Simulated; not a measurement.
**Calculated ¹⁷O NMR of the central transition for WO3**

Cell: a structure deposited in the COD, its atoms then relaxed with PBE in this cell.

Space group P2_1/c (No. 14); a = 5.2610, b = 5.1280, c = 7.6500 Å, β = 92.05°.

```
site  Wyckoff  site symmetry       x       y       z
   W       4e              1  0.2550  0.2630  0.2863
  O5       4e              1  0.9584  0.0443  0.2083
  O9       4e              1  0.4494  0.9542  0.2084
 O13       4e              1  0.2519  0.3343  0.0077
```

One atom of each set is listed.

All values are calculated (DFT, PBE, plane waves and PAW (field gradients read without the response of the frozen cores, which leaves them typically 4 to 6 % off), scalar-relativistic, 420 eV cutoff, Γ-centred 4×4×3 k-points, Fermi–Dirac smearing 0.02 eV), not measured.

¹⁷O has I = 5/2 and Q = -25.58 mb (Pyykkö 2018); at 11.7 T its Larmor frequency is ν₀ = 67.6 MHz. Only the quadrupole interaction is simulated: positions count from each site's isotropic chemical shift, and J coupling is left out, as are shift anisotropy and dipolar coupling, which fast spinning averages.

(1) Simulate the second-order pattern (fast magic-angle spinning, Gaussian broadening 0.06 kHz) of site O9 (2 W at 1.84–1.99 Å, angle 150°).

Answers

(1) The calculation gives C_Q = -2.77 MHz and η = 0.12, so ν_Q = 0.416 MHz and the centre of gravity lies at -10.1 ppm (-0.686 kHz).

offset (kHz), height and a bar:
```
   -1.774          0 
   -1.701          4 #
   -1.629          6 ##
   -1.556          7 ##
   -1.483          7 ##
   -1.411          7 ##
   -1.338          8 ##
   -1.266          8 ##
   -1.193          9 ###
   -1.121         35 ###########
   -1.048         79 ########################
   -0.975         74 ######################
   -0.903         56 #################
   -0.830         50 ###############
   -0.758         48 ##############
   -0.685         47 ##############
   -0.613         48 ##############
   -0.540         51 ###############
   -0.467         57 #################
   -0.395         69 #####################
   -0.322        100 ##############################
   -0.250         83 #########################
   -0.177         26 ########
   -0.104          0
```

At this cell the principal stresses reach 5 GPa in size with PBE, which can matter for small gradients. Without spin–orbit coupling the gradients at and beside W can be off by some per cent, at some sites by more.

Run time: the run behind this (16 atoms in its input) took 50 s of wall time on one thread of Intel Xeon 6975P-C (Granite Rapids), with a peak memory of 0.64 GiB. Command: `dft run input.yaml --threads 1 --pin off --max-ram 3072MiB --backend cpu --events-out ev --progress --plain --runs-dir out`. The host was shared, so the time is rough. The program was a development build.
